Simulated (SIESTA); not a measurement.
Runs of SIESTA 5.4.2 on SiO2 (Cristobalite). It takes space group P4_12_12 (No. 92, tetragonal). The conventional cell has a = 4.982 Å, b = 4.982 Å, c = 6.963 Å, α = 90.00°, β = 90.00°, γ = 90.00°. Si (site symmetry 2) is surrounded by 4 O at 1.60 to 1.61 Å. O (site symmetry 1) has 2 Si at 1.60 to 1.61 Å as nearest neighbours. 

| task | level | potentials or basis | k mesh | gap on the mesh (eV) | pressure (GPa) | V0 of scaled cells (Å³/atom) | B0 (GPa) | largest force (eV/Å) |
| --- | --- | --- | --- | --- | --- | --- | --- | --- |
| band structure | PBEsol | PseudoDojo 0.4 standard (PBEsol files), DZP (energy shift 0.003 Ry) | 6 × 6 × 4 | (c) | 6.0 | - | - | (b) |
| equation of state | LDA | PseudoDojo 0.4 standard (LDA files), DZP (energy shift 0.003 Ry) | 4 × 4 × 3 | - | - | 14.52 | 161 | - |
| single point | PBE | PseudoDojo 0.4 standard (PBE files), DZP (energy shift 0.003 Ry) | 6 × 6 × 4 | 6.09 | 8.5 | - | - | 0.77 |
| band structure | LDA | PseudoDojo 0.4 standard (LDA files), DZP (energy shift 0.003 Ry) | 6 × 6 × 4 | (a) | 1.3 | - | - | (d) |
| equation of state | PBE | PseudoDojo 0.4 standard (PBE files), DZP (energy shift 0.003 Ry) | 6 × 6 × 4 | - | - | 15.18 | 145 | - |

Alike in all rows: no spin polarisation; cell as given; smearing fermi-dirac 0.05 eV; grid cutoff 800 Ry; energy shift 0.003 Ry.

Task: Fill in the values left out.

Result: (a) 5.94; (b) 0.64; (c) 6.04; (d) 0.36.

Caveats: the cell was measured hot, at 340 K; the basis of atomic orbitals isn't converged, which shifts pressures, moduli and gaps; the cell was scaled at fixed shape and fractional positions, which overstates the stiffness of a crystal with free parameters, most of all of layers and chains (some runs).

A k mesh can miss the band edges.

Not every run made on this cell is shown here.

Wall-clock times with 12 atoms in the input: LDA band structure, 2.4 min; PBEsol band structure, 2.5 min; PBE single point, 2.8 min; LDA equation of state, 15 min; PBE equation of state, 18 min. They ran on one thread of Arm Neoverse V1. Each time covers all that its run computed. The hosts were shared with other jobs, which can slow a run.
